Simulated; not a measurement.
Runs of the program on PbO (Litharge). It takes space group P4/nmm (No. 129, tetragonal). Conventional cell: a = 3.990 Å, b = 3.990 Å, c = 5.010 Å, α = 90.00°, β = 90.00°, γ = 90.00°. Around Pb (site symmetry 4mm) lie 4 O at 2.33 Å. O (site symmetry -4m2) has 4 Pb at 2.33 Å as nearest neighbours.

| level | cutoff (eV) | gap on the mesh (eV) | pressure (GPa) | largest force (eV/Å) |
| --- | --- | --- | --- | --- |
| r2SCAN0 | 500 | 2.71 | -2.7 | 0.85 |
| HSE06 | 420 | (b) | -0.9 | 0.65 |
| r2SCAN50 | 500 | 4.01 | -4.9 | 1.26 |
| HSEsol | 420 | 1.75 | -3.6 | 0.85 |
| PBEsol0 | 420 | (a) | -3.7 | 0.88 |

Alike in all rows: task band structure; potentials or basis built-in PAW; no spin polarisation; cell as given; k mesh 4 × 4 × 3; smearing fermi-dirac 0.05 eV.

Task: Estimate the missing entries.

Result: (a) 2.41; (b) 1.81.

Caveats: spin-orbit coupling is left out, which as a rule narrows the gap of such compounds by several tenths of an eV; the PAW data sets come from PBE, with cores solved anew for the run's functional, which leaves a small shift of forces and pressure; the thresholds are loose for stress; forces of over 1 eV/Å show positions far from the minimum, so gaps and moduli don't describe the material at rest (some runs).

A k mesh can miss the band edges, and the runs leave out spin-orbit coupling on Pb.

Wall times with 4 atoms in the input: HSEsol band structure, 7.3 min; PBEsol0 band structure, 7.6 min; HSE06 band structure, 7.6 min; r2SCAN0 band structure, 11 min; r2SCAN50 band structure, 11 min. They ran on 2 threads of Intel Xeon at 2.5 GHz (Skylake/Cascade Lake). The times give a sense of scale, and aren't a controlled comparison. The hosts were shared, so the times are rough. The program was a development build.
